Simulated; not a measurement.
Input and command of a calculation (plane waves; scalar-relativistic PAW potentials unless the input names others):

```yaml
crystal:
  lattice:
    - [3.1365, -2.788, 0.0]
    - [3.1365, 2.788, 0.0]
    - [0.0, 0.0, 5.614]
  atoms:
    - { symbol: H, position: [0.925, 0.075, 0.821] }
    - { symbol: H, position: [0.075, 0.925, 0.321] }
    - { symbol: Br, position: [0.75, 0.25, 0.0] }
    - { symbol: Br, position: [0.25, 0.75, 0.5] }
basis:
  ecutwfc: 420
kpoints:
  mp_grid: { grid: [6, 6, 4] }
hamiltonian:
  xc: pbesol
scf:
  occupations: { method: gaussian, width: 0.05 }
  mixing: { algorithm: broyden, beta: 1.0, ndim: 1, preconditioner: none }
  max_iter: 80
output:
  forces: true
  eigenvalues: true
  stress: true
```

```bash
dft run input.yaml --threads 1 --pin off --max-ram 1228MiB --backend cpu --events-out ev --progress --plain --runs-dir out
```

Abridged log:
```
Pseudopotentials: kind: paw
Pseudopotential: H, paw, valence charge 1, recommended cutoff 420 eV (normal)
Pseudopotential: Br, paw, valence charge 7, recommended cutoff 420 eV (normal)
Functional definition: PBEsol
Crystal: 4 atoms, lattice volume = 98.184 Å³
Basis set: ecut = 420 eV, 1889 PW (Γ), exchange–correlation on 60×60×80 points (8 copies of the dense FFT grid, shifted against one another)
Bands: 12, of which v1, the nominal top of the filled ones, is band 8 counted from 1 (7 counted from 0)
Symmetry: 4 space group operations
Space group: Cmc21 (ITA 36), of the structure as read, at distance tolerance 4.6e-5 Å
k-points: 39 of 144 (time reversal used)
Initial density: superposition of atomic densities (neutral atoms: chi_scale 0, normalization atom), corrected by the library's trained network
Initial wavefunctions: pseudopotential atomic-orbital guess
Functional: x = pbesol(κ = 0.804, μ = 0.12345679), c = pbesol(β = 0.046)
SCF iter   1: F=—  HF=-5505.094314 eV  |F-HF|=—  |Δ(HF+E_count)|=         —  Δρ=3.08e-3  dr2=5.96e-3  ethr=1.77e-3  ⟨swp⟩=6.2  Hψ=3330  notcnv=0
SCF iter   2: F=—  HF=-5505.095409 eV  |F-HF|=—  |Δ(HF+E_count)|=   1.10e-3  Δρ=1.34e-3  dr2=2.83e-3  ethr=3.73e-5  ⟨swp⟩=2.1  Hψ=1244  notcnv=0  κ⁻¹=1.0e0(r=1)
SCF iter   3: F=—  HF=-5505.094486 eV  |F-HF|=—  |Δ(HF+E_count)|=   9.24e-4  Δρ=4.44e-4  dr2=3.10e-4  ethr=1.77e-5  ⟨swp⟩=2.0  Hψ=702  notcnv=0  κ⁻¹=1.0e0(r=1)
SCF iter   4: F=—  HF=-5505.094380 eV  |F-HF|=—  |Δ(HF+E_count)|=   1.06e-4  Δρ=1.02e-4  dr2=1.32e-5  ethr=1.94e-6  ⟨swp⟩=2.1  Hψ=712  notcnv=0  κ⁻¹=1.0e0(r=1)
SCF iter   5: F=—  HF=-5505.094375 eV  |F-HF|=—  |Δ(HF+E_count)|=   5.13e-6  Δρ=3.36e-5  dr2=1.59e-6  ethr=8.24e-8  ⟨swp⟩=2.2  Hψ=804  notcnv=0  κ⁻¹=1.0e0(r=1)
SCF iter   6: F=—  HF=-5505.094375 eV  |F-HF|=—  |Δ(HF+E_count)|=   2.16e-7  Δρ=2.58e-5  dr2=1.20e-6  ethr=9.95e-9  ⟨swp⟩=2.3  Hψ=808  notcnv=0  κ⁻¹=1.0e0(r=1)
SCF iter   7: F=—  HF=-5505.094374 eV  |F-HF|=—  |Δ(HF+E_count)|=   3.83e-7  Δρ=1.08e-5  dr2=1.97e-7  ethr=7.53e-9  ⟨swp⟩=2.0  Hψ=702  notcnv=0  κ⁻¹=1.0e0(r=1)
SCF iter   8: F=-5505.094374 eV  HF=-5505.094374 eV  |F-HF|=3.92e-8  |Δ(HF+E_count)|=   5.43e-8  Δρ=5.91e-6  dr2=5.07e-8  ethr=6.25e-10  ⟨swp⟩=5.7  Hψ=2237  notcnv=0
SCF 1 converged in 8 iterations: F = -5505.094374 eV  dr2 = 5.07e-8
SCF converged after 8 iterations
Stability not checked: this state was not tested for a lower state beside it, because the mixer in use, unlike msr1, does not test its closes by its own steps (another_mixer; see scf.mixing.algorithm and scf.lower_state_search)
Free energy (F): -5505.094374 eV
Harris-Foulkes:  -5505.094374 eV  (|F-HF|=3.92e-8)
Internal energy: -5505.094374 eV  (E = F + TS)
E sigma→0 (E₀):  -5505.094374 eV
Fermi energy:    1.292272 eV
--- Forces (eV/Å), atoms counted from 1 ---
  atom   1  H      0.00000000    -0.92389906    -0.94070258
  atom   2  H      0.00000000     0.92389906    -0.94070258
  atom   3  Br     0.00000000     0.82508224     0.94073554
  atom   4  Br     0.00000000    -0.82508224     0.94073554
--- Stress (GPa, compression-positive) ---
        0.057080       0.000000       0.000000
        0.000000       2.320123       0.000000
        0.000000       0.000000       2.526347
  P = ⅓ Tr σ = 1.6345 GPa (16.345 kbar)
```

One setting here is unusual or wrong in general: mixing far too strong (scf.mixing: not typed → {"algorithm": "broyden", "beta": 1.0, "ndim": 1, "preconditioner": "none"}). For this cell it did little harm to the result: the run converged in 8 SCF iterations (reference: 6) with an energy at zero smearing within 0.01 meV/atom of the reference's, pressure 1.63 GPa, largest force 1.319 eV/Å, gap on the mesh 4.60 eV. A reference run from the same start on usual settings converged with pressure 1.63 GPa, largest force 1.319 eV/Å, gap on the mesh 4.60 eV.

Cost: 3 timed runs behind this (inputs of 4 atoms) needed 2.5 to 4.3 s of wall time each, on one thread of Arm Neoverse V1 (where recorded). Some hosts were shared with other jobs. The program was a development build.
